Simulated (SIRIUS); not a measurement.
**MgZnO2 under changes of volume**

One of the cells (12.571 Å³/atom); the others are scaled copies at fixed shape and fractional positions:

```
Zn Mg O
1.0
     3.32759    0.00000    0.00000
    -1.66380    2.88178    0.00000
     0.00000    0.00000    5.24360
Zn Mg O
1 1 2
Direct
  0.66667 0.33333 0.00318
  0.33333 0.66667 0.49674
  0.66667 0.33333 0.38934
  0.33333 0.66667 0.88273
```

The cell comes from a database or a generator and needn't be the stable form of this composition.

```yaml
Program: SIRIUS 7.12.0
Functional: PBEsol
Potentials_or_basis: all-electron FP-LAPW
Cutoff: 331 eV
Basis: apw+lo standard
k_mesh: 9 × 9 × 5
Occupations: fermi-dirac, width 0.05 eV
Spin: no spin polarisation
```

```csv
volume (Å³/atom),energy over the lowest point (meV/atom),gap on the mesh (eV)
11.585,?,?
11.831,0.00,1.73
12.078,2.31,1.68
12.571,17.87,1.59
12.817,30.41,1.54
13.064,45.64,1.50
```

What does the run at 11.585 Å³/atom give?

Energy over the lowest point 1.95 meV/atom; gap on the mesh 1.78 eV.

Worked out: A Birch-Murnaghan fit of order 3 (a polynomial in V^(-2/3)) to the other rows has its minimum at 11.82 Å³/atom, just outside them, with B0 = V·E''(V) = 133 GPa and B' = 4.4 at fixed shape and positions, which overstates the stiffness. It gives 1.97 meV/atom at 11.585 Å³/atom, against the run's 1.95. A straight line through the other rows of the gap, of slope -2.33 eV per unit of ln V (its deformation potential), extrapolates to 1.78 eV, against the run's 1.78.

Energies are extrapolated to zero smearing.

Cost: 6 timed runs behind this (PBEsol equation of state; inputs of 4 atoms) took 4.9 to 5.7 min of wall time each (median 5.4 min), on 2 threads of Arm Neoverse V2. The hosts were shared with other jobs, which can slow a run.
